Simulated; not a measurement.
MnI2:

```
I Mn
1.0
     4.16000    0.00000    0.00000
    -2.08000    3.60267    0.00000
     0.00000    0.00000    6.82000
I Mn
2 1
Cartesian
  2.0800 1.2009 5.1150
  0.0000 2.4018 1.7050
  0.0000 0.0000 0.0000
```

Base run:

```yaml
Program: an electronic-structure code
Functional: PBE
Potentials_or_basis: built-in PAW
Cutoff: "420 eV (not typed: the program's choice for these potentials)"
k_mesh: 6 × 6 × 4
Occupations: fermi-dirac, width 0.05 eV
Spin: collinear spin, ferromagnetic start
Starting_moments: "[0.0, 0.0, 3.0] μB"
Fixed_moment: 3 μB
```

Its results: pressure -4.5 GPa; site moments I -0.08; Mn +3.10 μB; largest force 0.985 eV/Å.

**Question.** The run is repeated on the same cell with these changes: fixed moment from 3 μB to 4 μB; moments at the start from [0.0, 0.0, 3.0] to [0.0, 0.0, 4.0]. What comes out?

**Answer.** Pressure -2.7 GPa; site moments I -0.02; Mn +3.90 μB; largest force 0.644 eV/Å.

Caveats: the cell's inner coordinates are idealised or old, which leaves forces on the atoms; this functional lacks dispersion, which binds the layers, so the pressure and a relaxed spacing across them are unreliable; the total moment is fixed, so each spin has its own Fermi level; the thresholds are loose for stress.

Of two timed runs behind this (PBE single point; inputs of 3 atoms), the shorter took 7.4 s of wall time and the longer 11 s, on 2 threads of Arm Neoverse V1. Launch command: `dft run input.yaml --threads 2 --pin off --max-ram 5632MiB --backend cpu --events-out ev --progress --plain --runs-dir out`. The hosts were shared, and the program was a development build.
